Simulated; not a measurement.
Method: DFT PBE, scalar-relativistic, plane waves, PAW. All cells share a 420 eV cutoff and Γ-centred k meshes spaced at most about 0.3 Å⁻¹ (about 0.25 or finer for metals, 2π included). No spin polarisation.

These are static total energies at zero pressure.

Task: Which of these relaxed structures of Ga2Pt is the lowest in energy?
A. Space group Fd-3m (No. 227), cubic, a = 7.330 Å. Ga has 6 Ga at 2.59 Å and 6 Pt at 3.04 Å; Pt is surrounded by 12 Ga at 3.04 Å and 4 Pt at 3.17 Å.
B. Space group P4/mmm (No. 123), tetragonal, a = 4.175 Å, c = 3.206 Å. Ga is surrounded by 4 Pt at 2.63 Å, 4 Ga at 2.95 Å and 2 Ga at 3.21 Å; Pt is surrounded by 8 Ga at 2.63 Å and 2 Pt at 3.21 Å.
C. Space group P4_2/mnm (No. 136), tetragonal, a = 6.153 Å, c = 3.385 Å. Around Ga lie 3 Pt at 2.48–2.52 Å; around Pt lie 6 Ga at 2.48–2.52 Å.

Result: C. The next of these, B, lies 135 meV/atom higher. Forms: C rutile type, P4_2/mnm; B P4/mmm; A cubic Laves (C15) type, Fd-3m. Counting all near atoms (those within 1.25 times the shortest distance at each site; a plus sign parts nearer from farther groups): C has Ga 3, Pt 6; B has Ga 4+6, Pt 8+2; A has Ga 6+6, Pt 16. All come from invented guesses. The lowest form computed isn't among them: it has the fluorite type, space group Fm-3m (No. 225), 18.1 Å³/atom, is reached from a cell as deposited in COD and lies 141 meV/atom below the best shown.

Spin–orbit coupling, which can matter for Pt, is left out. Cells relaxed within their symmetry can be saddle points. Some structure types and database cells were kept out of the candidates from the start, so a known form may be missing.
